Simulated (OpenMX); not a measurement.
BiO:

```
Bi O
1.0
     1.99990    1.15464    3.12233
    -1.99990    1.15464    3.12233
     0.00000   -2.30928    3.12233
Bi O
1 1
Direct
  0.00727 0.00727 0.00727
  0.26773 0.26773 0.26773
```

The cell comes from a database or a generator and needn't be the stable form of this composition.

Base run:

- Program: OpenMX 3.8.5
- Functional: PBE
- Potentials or basis: OpenMX 2013 PBE set, Bi8.0-s3p2d2, O6.0-s2p2, grid cutoff 500 Ry
- k mesh: 7 × 7 × 7
- Occupations: fermi-dirac, width 0.05 eV
- Spin: no spin polarisation

Its results: pressure 5.6 GPa; largest force 0.035 eV/Å.

Problem. The run is repeated on the same cell with these changes: potentials or basis from OpenMX 2013 PBE set, Bi8.0-s3p2d2, O6.0-s2p2, grid cutoff 500 Ry to OpenMX 2013 PBE set, Bi8.0-s3p2d2f1, O6.0-s2p2d1, grid cutoff 500 Ry. What comes out?

Solution. Pressure 3.1 GPa; largest force 0.030 eV/Å.

Caveats: the basis of atomic orbitals isn't converged, which shifts pressures, moduli and gaps; an odd number of electrons without spin polarisation forces a metal; a magnetic or distorted state may lie lower.

Timing: of two timed runs behind this (PBE band structure; inputs of 2 atoms), the shorter needed 54 s of wall time and the longer 94 s, on one thread of Arm Neoverse V2. Launch command: `openmx BiO.dat -nt 1 > BiO.std`. The hosts were shared with other jobs.
